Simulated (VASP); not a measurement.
Ni3Ge under changes of volume

One of the cells (11.220 Å³/atom); the others are scaled copies at fixed shape and fractional positions:

```
CELL_PARAMETERS angstrom
3.55371 0.00000 0.00000
0.00000 3.55371 0.00000
0.00000 0.00000 3.55371
ATOMIC_POSITIONS crystal
Ge 0.00000 0.00000 0.00000
Ni 0.50000 0.50000 0.00000
Ni 0.00000 0.50000 0.50000
Ni 0.50000 0.00000 0.50000
```

The cell comes from a database or a generator and needn't be the stable form of this composition.

| Quantity | Value |
| --- | --- |
| Program | VASP 6.6.1 |
| Functional | PBE |
| Potentials or basis | VASP PAW PBE potentials, release 64 (Ge_d, Ni) |
| Cutoff | 520 eV |
| k mesh | 8 × 8 × 8 |
| Occupations | fermi-dirac, width 0.05 eV |
| Spin | collinear spin, ferromagnetic start |
| Starting moments | [0.0, 1.0, 1.0, 1.0] μB |

| volume (Å³/atom) | energy over the lowest point (meV/atom) | pressure (GPa) |
| --- | --- | --- |
| 10.340 | 79.13 | 25.0 |
| 10.560 | ? | ? |
| 10.780 | 26.95 | 13.5 |
| 11.220 | 3.13 | 4.3 |
| 11.440 | 0.00 | 0.4 |
| 11.660 | 1.90 | -3.1 |

Task: What does the run at 10.560 Å³/atom give?

Result: Energy over the lowest point 49.08 meV/atom; pressure 18.9 GPa.

Worked out: A Birch-Murnaghan fit of order 3 (a polynomial in V^(-2/3)) to the other rows has its minimum at 11.46 Å³/atom with B0 = V·E''(V) = 188 GPa and B' = 4.9. It gives 49.08 meV/atom at 10.560 Å³/atom, against the run's 49.08, and -dE/dV = 18.9 GPa, against 18.9.

Energies are extrapolated to zero smearing.

Time and hardware: 6 timed runs behind this (PBE equation of state; inputs of 4 atoms) took 80 to 95 s of wall time each (median 88 s), on one MPI rank of Intel Xeon Platinum 8488C (Sapphire Rapids). Launch command: `mpirun -np 1 vasp_std > vasp.out`. The hosts were shared with other jobs, which can slow a run.
